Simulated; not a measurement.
# SnS2 (Berndtite-2T) (P-3m1) in the unnamed code: a series of runs, part 2 of 2

The unnamed code. Earlier steps stand in the parts before.

## (4) Electron localisation function, PBEsol

Contents of input.yaml:

```yaml
crystal:
  lattice:
    - [3.639, 0.0, 0.0]
    - [-1.8195, 3.1514664444, 0.0]
    - [0.0, 0.0, 5.868]
  atoms:
    - { symbol: Sn, position: [0.0, 0.0, 0.0] }
    - { symbol: S, position: [0.6666666667, 0.3333333333, 0.75] }
    - { symbol: S, position: [0.3333333333, 0.6666666667, 0.25] }
hamiltonian:
  xc: pbesol
  pseudopotentials: { kind: paw, source: jth, xc_functional: pbe }
kpoints:
  mp_grid: { grid: [8, 8, 5] }
scf:
  occupations: { method: fermi_dirac, width: 0.1 }
  eigensolver: { kind: davidson }
output:
  forces: true
  stress: true
  eigenvalues: true
  write_density: true
  write_potential: true
  elf: true
  volumetric_format: npy
basis:
  ecutwfc: "33.1 Ry"
```

Potentials or basis: JTH PAW.

Command:

```console
> dft run input.yaml --threads 2 --pin off --max-ram 5120MiB --backend cpu --events-out ev --progress --plain --runs-dir out
```

Output:

```text
Warning: basis.ecutwfc = 450.3484423711014 eV is below the records' recommended 6600 eV, and the density's cutoff is lower with it unless basis.ecutrho_ratio is high enough to keep the records' density cutoff: compare with a run at a higher cutoff
Warning: the checks of this Sn dataset prove no rule for summing its radial tables, as where they were carried onto another mesh than they were made on, and Gregory's rule is taken, under which a leading mesh point left out moves its sums only by what lay on the interval it spanned. That does not make them correct, and they differ from Quantum ESPRESSO's on this file; a re-export a fraction of a mesh step off can move them. hamiltonian.pseudopotentials.radial_quadrature: simpson_from_first_knot sums it by `pw.x`'s rule; on a PAW file no value gives `pw.x`'s numbers. What more to know: hamiltonian.pseudopotentials.radial_quadrature, in the input reference
Warning: the checks of this S dataset prove no rule for summing its radial tables, as where they were carried onto another mesh than they were made on, and Gregory's rule is taken, under which a leading mesh point left out moves its sums only by what lay on the interval it spanned. That does not make them correct, and they differ from Quantum ESPRESSO's on this file; a re-export a fraction of a mesh step off can move them. hamiltonian.pseudopotentials.radial_quadrature: simpson_from_first_knot sums it by `pw.x`'s rule; on a PAW file no value gives `pw.x`'s numbers. What more to know: hamiltonian.pseudopotentials.radial_quadrature, in the input reference
Warning: RAYON_NUM_THREADS=2 ignored (pool sized by the plan → 2); use --threads N
Engine: dft, x86_64-unknown-linux-gnu
Pseudopotentials: kind: paw
Pseudopotential: Sn, paw, valence charge 14, recommended cutoff 6600 eV (normal), Sn.paw
Pseudopotential: S, paw, valence charge 6, recommended cutoff 780 eV (normal), S.paw
Functional definition: PBEsol
  exchange = pbesol_x
  correlation = pbesol_c
Crystal: 3 atoms, lattice volume = 67.295 Å³
Basis set: ecut = 450.3484423711014 eV, 1461 PW (Γ), exchange–correlation on 54×54×90 points (8 copies of the dense FFT grid, shifted against one another)
Bands: 17, of which v1, the nominal top of the filled ones, is band 13 counted from 1 (12 counted from 0)
Symmetry: 12 space group operations
[... 38 lines left out ...]
  E_hartree    = 970.830097
  E_xc         = -383.657478
  E_vxc        = -329.202347  (∫ρ·V_xc dr)
  E_paw        = -5551.250628  (= ΣΔE_a)
  E_vpaw       = -586.098222  (= ΣTr[D̂ρ^β])
  E_aug_tail   = -0.006026  (compensation charges beyond the density's cutoff)
  E_ewald      = -1599.657904
  E_core_change = 0.408173  (= ΣΔE_core)
  E_smearing   = -0.000222  (= −TS)
  E_closure    = 0.000000  (closes the sum)
  Σ components = -7710.984064   (vs F -7710.984064, Δ=0.00e0)
--- Forces (eV/Å), atoms counted from 1 ---
  atom   1  Sn     0.00000000    -0.00000000     0.00000000
  atom   2  S      0.00000000    -0.00000000    -0.10169803
  atom   3  S      0.00000000     0.00000000     0.10169803
  max |Σ_I F_I| component: 2.47e-31 eV/Å
--- Stress (GPa, compression-positive) ---
        1.197098      -0.000000       0.000000
        0.000000       1.197098      -0.000000
        0.000000      -0.000000       1.265439
  P = ⅓ Tr σ = 1.2199 GPa (12.199 kbar)
--- Band table (eV; the first three rows and the last of 40) ---
  k-point 0: bands = ["-14.4394", "-14.4394", "-14.3987", "-14.3680", "-14.3680", "-7.4735", "-5.3485", "0.7102", "5.7746", "5.7746", "6.0731", "6.0731", "6.4388", "8.2990", "9.9442", "11.7889", "11.7889"]
  k-point 1: bands = ["-14.4393", "-14.4393", "-14.3992", "-14.3680", "-14.3680", "-7.4191", "-5.4783", "1.0308", "5.6854", "5.7368", "5.7368", "6.1294", "6.1294", "8.8420", "9.9751", "11.6944", "11.6944"]
  k-point 2: bands = ["-14.4394", "-14.4394", "-14.3994", "-14.3683", "-14.3683", "-7.3176", "-5.6939", "1.6865", "4.6339", "5.6921", "5.6921", "6.2043", "6.2043", "9.4190", "10.0191", "11.5480", "11.5480"]
  k-point 39: bands = ["-14.4836", "-14.4427", "-14.3835", "-14.3563", "-14.3420", "-5.0656", "-4.8039", "-0.7449", "2.0805", "2.4515", "3.1878", "5.8171", "6.0758", "9.2108", "11.7555", "11.9754", "13.3618"]
```

rho_z.tsv:

```text
# z_ang	rho[e/angstrom^3]
# format = dft-planar-average/11
# lattice	3.639000000	0.000000000	0.000000000
# lattice	-1.819500000	3.151466444	0.000000000
# lattice	0.000000000	0.000000000	5.868000000
# sites	3
# site	50	0.000000000	0.000000000	0.000000000
# site	16	1.819500000	1.050488815	4.401000000
# site	16	0.000000000	2.100977630	1.467000000
0.000000	1.341073e0
0.130400	1.215490e0
0.260800	9.241267e-1
0.391200	6.404604e-1
0.521600	4.769463e-1
0.652000	4.194688e-1
[... 37 lines left out ...]
5.607200	9.241267e-1
5.737600	1.215490e0
```

v_z.tsv:

```text
# z_ang	v_es[eV]	v_tot[eV]
# format = dft-planar-average/11
# xc	pbesol
# density_cutoff_ev	1801.3937694844055
# datasets	Sn=:gregory:soft:shift=-918350	S=:gregory:soft:shift=-288802
# lattice	3.639000000	0.000000000	0.000000000
# lattice	-1.819500000	3.151466444	0.000000000
# lattice	0.000000000	0.000000000	5.868000000
# sites	3
# site	50	0.000000000	0.000000000	0.000000000
# site	16	1.819500000	1.050488815	4.401000000
# site	16	0.000000000	2.100977630	1.467000000
0.000000	-5.756800e0	-1.824672e1
0.130400	-5.391188e0	-1.783649e1
0.260800	-4.343687e0	-1.665268e1
0.391200	-2.851369e0	-1.494815e1
0.521600	-1.209982e0	-1.303637e1
0.652000	2.013141e-1	-1.133755e1
[... 37 lines left out ...]
5.607200	-4.343687e0	-1.665268e1
5.737600	-5.391188e0	-1.783649e1
```

Run time: 2 s. Hardware: 2 threads of Intel Xeon Platinum 8559C (Emerald Rapids), shared host; peak memory 0.44 GiB.

Results:

| Quantity | Value |
| --- | --- |
| Free energy | -7710.9841 eV |
| Pressure | 1.2 GPa |
| Largest force | 0.102 eV/Å |
| Band gap on the k mesh | 1.37 eV, indirect (least direct gap 1.85 eV) |

Forces in eV/Å, atoms in the order of the input:
```
Sn   0.000  0.000  0.000
S    0.000  0.000 -0.102
S    0.000  0.000  0.102
```

Levels at points of the mesh, in eV from the valence-band top:
| k point | band 9 | band 10 | band 11 | band 12 | band 13 | band 14 | band 15 | band 16 | band 17 |
| --- | --- | --- | --- | --- | --- | --- | --- | --- | --- |
| (0.00, 0.00, 0.00) | -0.66 | -0.66 | -0.37 | -0.37 | 0.00 | 1.86 | 3.51 | 5.35 | 5.35 |
| (0.00, -0.50, 0.00) | -4.47 | -2.81 | -2.61 | -1.08 | -0.29 | 1.65 | 4.34 | 5.79 | 6.04 |

Caveat: odd divisions of the mesh miss points on the zone boundary, where band edges often lie, so the gap on the mesh can be too wide; the pressure holds a Pulay correction of +0.5 GPa for the finite cutoff; spin-orbit coupling is left out, which moves the levels of the heavy elements; this functional lacks dispersion, which binds the layers, so the pressure and a relaxed spacing across them are unreliable; the cutoff lies under the one recommended for these potentials. A k mesh can miss the band edges.

## (5) The runs side by side

```tsv
task	level	potentials or basis	spin	cell	k mesh	cutoff (eV)	smearing	temperature	other keys	gap on the mesh (eV)	pressure (GPa)	largest force (eV/Å)
single point	r2SCAN0	unnamed-code PAW	SOC, no magnetisation	volume scaled by 1.15	5 × 5 × 3	500	fermi-dirac 0.1 eV	-	-	2.84	-9.5	1.54
molecular dynamics	revPBE+D3(BJ)	PseudoDojo stringent (PBE files)	collinear, random start	cell strained at random at fixed volume	6 × 6 × 3	1388	gaussian 0.05 eV	1200 K	magnetization = spin_polarized True; hamiltonian.xc = revpbe	-	-	-
electron localisation function	PBEsol	JTH PAW	off	as given	8 × 8 × 5	450	fermi-dirac 0.1 eV	-	basis.ecutwfc = 33.1 Ry; scf.eigensolver.kind = davidson	1.37	1.2	0.10
```

Caveats: odd divisions of the mesh miss points on the zone boundary, where band edges often lie, so the gap on the mesh can be too wide (some runs); the PAW data sets come from PBE, with cores solved anew for the run's functional, which leaves a small shift of forces and pressure (some runs); the thresholds are loose for stress (some runs); the potentials were made for another functional, which shifts forces and pressure (some runs); the starting moments weren't kept (some runs); spin-orbit coupling is left out, which moves the levels of the heavy elements (some runs); this functional lacks dispersion, which binds the layers, so the pressure and a relaxed spacing across them are unreliable (some runs).

Absolute energies hang on the potentials; compare differences alone.
